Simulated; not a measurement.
A generator proposed this cell of ZrSe3.

```cif
data_structure
_symmetry_space_group_name_H-M 'P 1'
_symmetry_Int_Tables_number 1
_cell_length_a 5.3942
_cell_length_b 5.3942
_cell_length_c 5.3942
_cell_angle_alpha 60.000
_cell_angle_beta 60.000
_cell_angle_gamma 60.000
_cell_volume 110.98
loop_
_atom_site_label
_atom_site_type_symbol
_atom_site_fract_x
_atom_site_fract_y
_atom_site_fract_z
_atom_site_occupancy
Zr1 Zr 0.50000 0.50000 0.50000 1
Se1 Se 0.75000 0.75000 0.75000 1
Se2 Se 0.25000 0.25000 0.25000 1
Se3 Se 0.00000 0.00000 0.00000 1
```

Computed with DFT PBE, scalar-relativistic, plane waves, PAW. Plane waves to 420 eV, a k mesh through Γ of 4×4×4 on the computed 4-atom cell and Gaussian smearing (0.10 eV); no spin polarisation.

Energies over the elements count from the elements' standard structures at the same level, with no fitted energy shifts.

Problem. Estimate its pressure, forces and energy as it stands.

Solution. The pressure is -14.1 GPa (it wants to contract), the largest force is 0.00 eV/Å (symmetry fixes the atoms), and the energy is +0.17 eV/atom against the elements. The shortest distance is 3.30 Å.

Problem. Is it a good guess?

Solution. A rough one: relaxing gains about 0.48 eV/atom (the start's value is from the coarse mesh, so the gain is rough) in 9 ionic steps and ends at −0.31 eV/atom on the finer mesh. The symmetry stays Fm-3m (No. 225). The end has the BiF3 (D0_3) type. The volume per atom shrinks by 27.4 %, from 27.7 to 20.1 Å³. The shortest distance goes from 3.30 Å (Zr–Se and Se–Se) to 2.97 Å (Zr–Se and Se–Se). Conventional cell: a = 6.855 Å. Zr is surrounded by 8 Se at 2.97 Å and 6 Se at 3.43 Å; Se on a site of symmetry -43m has 4 Zr at 2.97 Å, 4 Se at 2.97 Å and 6 Se at 3.43 Å; Se on a site of symmetry m-3m has 8 Se at 2.97 Å and 6 Zr at 3.43 Å.

The last run used a 12×12×12 mesh for its 4-atom cell and Gaussian smearing of 0.10 eV. The reference form of Se is held partly by dispersion forces, which this level lacks. The relaxation can't lower the symmetry of the start, and the grade says only how near the guess is to its own end. A structure relaxed within its symmetry needn't be a true minimum. Another cell of ZrSe3 relaxed alike, in P2_1/m (a cell as deposited in COD), lies 0.76 eV/atom lower, so this cell isn't the stable form at this level.

Wall-clock times, where recorded: PBE single point (2 runs, 4 atoms), 1.9 to 6.2 s each; PBE cell relaxation (3 runs, 4 to 8 atoms), 10 s to 3.1 min each. They ran on one thread of AMD EPYC 7R43 (Zen 3). Launch command: `dft run input.yaml --threads 1 --pin off --max-ram 2560MiB --backend cpu --events-out ev --progress --plain --runs-dir out`. Each time covers all that its run computed. The hosts were shared, so the times are rough. The program was a development build.
